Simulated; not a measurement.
**ScPt3: further runs on the relaxed cell**

An exercise on one series of results from a longer session: the logs are not shown, and one member is left open.

Program: an electronic-structure code. Level of theory: DFT PBE, scalar-relativistic, plane waves, PAW. These are calculated values, not measurements.

1 further run of the same task is left out (set aside as unsound or not needed).

**The system as given**

It takes space group Pm-3m (No. 221, cubic). The conventional cell has a = 4.005 Å, b = 4.005 Å, c = 4.005 Å, α = 90.00°, β = 90.00°, γ = 90.00°. Around Sc (site symmetry m-3m) lie 12 Pt at 2.83 Å. Around Pt (site symmetry 4/mmm) lie 4 Sc at 2.83 Å and 8 Pt at 2.83 Å.

Coordinates:

```cif
data_structure
_symmetry_space_group_name_H-M 'Pm-3m'
_symmetry_Int_Tables_number 221
_cell_length_a 4.0048
_cell_length_b 4.0048
_cell_length_c 4.0048
_cell_angle_alpha 90.000
_cell_angle_beta 90.000
_cell_angle_gamma 90.000
_cell_volume 64.23
loop_
_atom_site_label
_atom_site_type_symbol
_atom_site_symmetry_multiplicity
_atom_site_Wyckoff_symbol
_atom_site_fract_x
_atom_site_fract_y
_atom_site_fract_z
_atom_site_occupancy
Sc1 Sc 1 a 0.00000 0.00000 0.00000 1
Pt1 Pt 3 c 0.00000 0.50000 0.50000 1
```

This cell was relaxed beforehand with the same method: volume 16.06 Å³/atom, gap on the mesh none (metal).

Set-up of the first run:

File input.yaml:

```yaml
crystal:
  lattice:
    - [4.0048289019, 0.0, 0.0]
    - [0.0, 4.0048289019, 0.0]
    - [0.0, 0.0, 4.0048289019]
  atoms:
    - { symbol: Sc, position: [0.0, 0.0, 0.0] }
    - { symbol: Pt, position: [0.0, 0.5, 0.5] }
    - { symbol: Pt, position: [0.5, 0.0, 0.5] }
    - { symbol: Pt, position: [0.5, 0.5, 0.0] }
basis:
  ecutwfc: 420
kpoints:
  mp_grid: { grid: [10, 10, 10] }
  band_path:
    path:
      - [[0.0, 0.0, 0.0], [0.0, 0.5, 0.0], [0.5, 0.5, 0.0], [0.0, 0.0, 0.0], [0.5, 0.5, 0.5], [0.0, 0.5, 0.0]]
      - [[0.5, 0.5, 0.5], [0.5, 0.5, 0.0]]
    npoints: 14
hamiltonian:
  xc: pbe
scf:
  occupations: { method: gaussian, width: 0.1 }
  n_extra_bands: 10
output:
  forces: true
  stress: true
  eigenvalues: true
  populations: true
  dos: { projected: true, de: 0.02, nscf_kmesh: { grid: [15, 15, 15] } }
  bader: true
```

Started as:

```bash
> dft run input.yaml --threads 1 --pin off --max-ram 2560MiB --backend cpu --events-out ev --progress --plain --runs-dir out
```

Steps of the session up to this table: Bands, states and charges; The cell as listed, for comparison; The cell scaled to 0.97 of its volume; Point at V/V0 = 1.03; Volume × 0.94; Volume × 1.06; Volume × 0.91; Volume × 1.10; The cell scaled to 0.88 of its volume.

One of the session's tables, all rows but one given; the rest of the session is left out.

It belongs to the step «Equation of state». 

```
volume (Å³/atom)  energy above the lowest point (meV/atom)  pressure (GPa)
          14.131                                     186.6           35.37
          14.613                                      98.0           23.99
          15.095                                      40.6           14.49
          15.576                                       9.4            6.58
          16.058                                       0.0           -0.01
          16.540                                         ?               ?
          17.021                                      32.4          -10.02
          17.664                                      82.9          -14.89
```

**Question.** Estimate the row for volume (Å³/atom) = 16.540.

Worked estimate for «energy above the lowest point (meV/atom)». A straight line through the neighbours (16.058, 0.0) and (17.021, 32.4) gives 0.0 + (32.4 − 0.0) × (16.540 − 16.058) / (17.021 − 16.058) = 16.2; a parabola fitted to 4 rows on both sides gives 9.0.

As computed: energy above the lowest point (meV/atom): 8.7; pressure (GPa): -5.48. In «energy above the lowest point (meV/atom)» the line misses by +7.5 and the parabola by +0.3.

Wall times with 4 atoms in the input, where recorded: PBE single point (9 runs), 6.5 to 46 s each; PBE cell relaxation, 52 s. They ran on one thread of Arm Neoverse V1. Each time covers all that its run computed. The hosts were shared, so the times are rough. The program was a development build.
